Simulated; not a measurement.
Gradients around a point defect in PbS with a Pb vacancy

Defect: a Pb vacancy, cell charge -2, 53 atoms; a supercell of PbS (rock salt type, Fm-3m) built from an entry of the Crystallography Open Database (COD) (the entry's cell lengths or inner coordinates differ somewhat from later room-temperature determinations), with all atoms left at the host's positions.

```cif
data_Pb26S27
_symmetry_space_group_name_H-M 'Fm-3m'
_symmetry_Int_Tables_number 225
_cell_length_a 17.7945
_cell_length_b 17.7945
_cell_length_c 17.7945
_cell_angle_alpha 90.000
_cell_angle_beta 90.000
_cell_angle_gamma 90.000
loop_
_atom_site_label
_atom_site_type_symbol
_atom_site_symmetry_multiplicity
_atom_site_Wyckoff_symbol
_atom_site_fract_x
_atom_site_fract_y
_atom_site_fract_z
Pb1 Pb 48 h 0.1667 0.1667 0.0000
Pb4 Pb 32 f 0.3333 0.1667 0.1667
Pb14 Pb 24 e 0.5000 0.5000 0.3333
S27 S 32 f 0.1667 0.1667 0.1667
S29 S 24 e 0.5000 0.5000 0.1667
S31 S 48 i 0.5000 0.3333 0.3333
S40 S 4 b 0.5000 0.5000 0.5000
```

One atom of each set is listed; the run and its k-mesh use a cell of 53 atoms with edges of 12.58, 12.58, 12.58 Å.

The vacancy sits at fractional position (0.0000, 0.0000, 0.0000).

Computed with an electronic-structure code: DFT, PBE, plane waves and PAW, scalar-relativistic, 420 eV cutoff, Γ-centred 2×2×2 k-points, Fermi–Dirac smearing 0.01 eV, cell charge -2.

C_Q = eQV_zz/h, which is 24.18 MHz for Q = 1 b and V_zz = 10²¹ V/m²; η = (V_xx − V_yy)/V_zz.

Moments used: Q(33S) = -69.40 mb. A dash for C_Q marks nuclei without such a moment.

(1) What gradients do the nuclei at and around the defect feel?

## Answers

(1) The run is not spin-polarised.

| site | atoms alike | distance (Å) | to the next image (Å) | V_zz (10²¹ V/m²) | η | C_Q (MHz) |
| --- | --- | --- | --- | --- | --- | --- |
| S29 | 6 | 2.97 | 10.69 | -4.41 | 0.00 | 7.40 |
| Pb1 | 12 | 4.19 | 8.39 | 4.82 | 0.40 | – |
| S27 | 8 | 5.14 | 8.90 | -0.15 | 0.00 | 0.249 |
| Pb14 | 6 | 5.93 | 9.38 | -9.70 | 0.00 | – |
| S31 | 12 | 6.63 | 6.63 | 0.80 | 0.24 | -1.34 |
| Pb4 | 8 | 7.26 | 7.26 | -0.047 | 0.00 | – |
| S40 | 1 | 8.90 | 8.90 | 0.00 | – | 0 |

In the pure host every site is cubic and has no gradient, so all of these come from the defect and its images; values under about 0.05 can also be numerical noise.

The defect repeats with the cell of 53 atoms, so it feels its images. S31, Pb4 and S40 lie about as near to a second image as to the first, so V_zz and η there (zeros too) aren't those beside a lone defect. A uniform background compensates the cell's charge. Spin–orbit coupling is left out, which by the program's warning shifts gradients at and beside heavy atoms such as Pb by some per cent, and by up to a factor of two. With a gap of 0.4 eV on this mesh, small gradients can still move by 0.1 × 10²¹ V/m² or more as the k-mesh gets denser. The neighbours have not yet relaxed around the defect (largest force 0.50 eV/Å), and relaxing can change the values around it severalfold.

Cost: a run of the calculation behind this (53 atoms in its input) took 47 s of wall time on 4 threads of Arm Neoverse V2, with a peak memory of 6.1 GiB. The command was `dft run input.yaml --threads 4 --pin off --max-ram 8192MiB --backend cpu --events-out ev --progress --plain --runs-dir out`. The machine was shared, so the time is rough. The program was a development build.
